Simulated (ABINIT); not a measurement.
SnS: single point with LDA

SnS:

```xyz
2
Lattice="0.0000 3.2651 3.2651 3.2651 0.0000 3.2651 3.2651 3.2651 0.0000" Properties=species:S:1:pos:R:3 pbc="T T T"
Sn    0.0000    0.0000    0.0000
S     1.6326    1.6326    1.6326
```

Measurements of this composition are mostly on another form, of space group No. 62.

| Property | Result |
| --- | --- |
| Program | ABINIT 10.8.3 (patched build) |
| Task | single point |
| Functional | LDA |
| Potentials or basis | PseudoDojo NC SR LDA v0.4.1 standard |
| Cutoff | 980 eV |
| k mesh | 5 × 5 × 5 |
| Occupations | fermi-dirac, width 0.05 eV |
| Spin | no spin polarisation |

* Pressure: -2.9 GPa
* Band gap on the k mesh: 0.40 eV, indirect (least direct gap 0.76 eV)
* Valence electrons inside the program's atomic spheres: Sn 10.55; S 3.83

Levels at points of the mesh, in eV from the valence-band top:
| k point | band 6 | band 7 | band 8 | band 9 | band 10 | band 11 | band 12 | band 13 | band 14 |
| --- | --- | --- | --- | --- | --- | --- | --- | --- | --- |
| (0.00, 0.00, 0.00) | -12.66 | -4.85 | -2.07 | -2.07 | -2.07 | 2.00 | 2.00 | 2.00 | 5.42 |

It took 24 s on 1 thread of Intel(R) Xeon(R) Platinum 8375C CPU @ 2.90GHz (Ice Lake), on a shared host, peak memory 0.09 GiB.

Caveat: spin-orbit coupling is left out, which moves the levels of the heavy elements; an odd mesh through Γ misses points on the zone boundary, where band edges often lie.
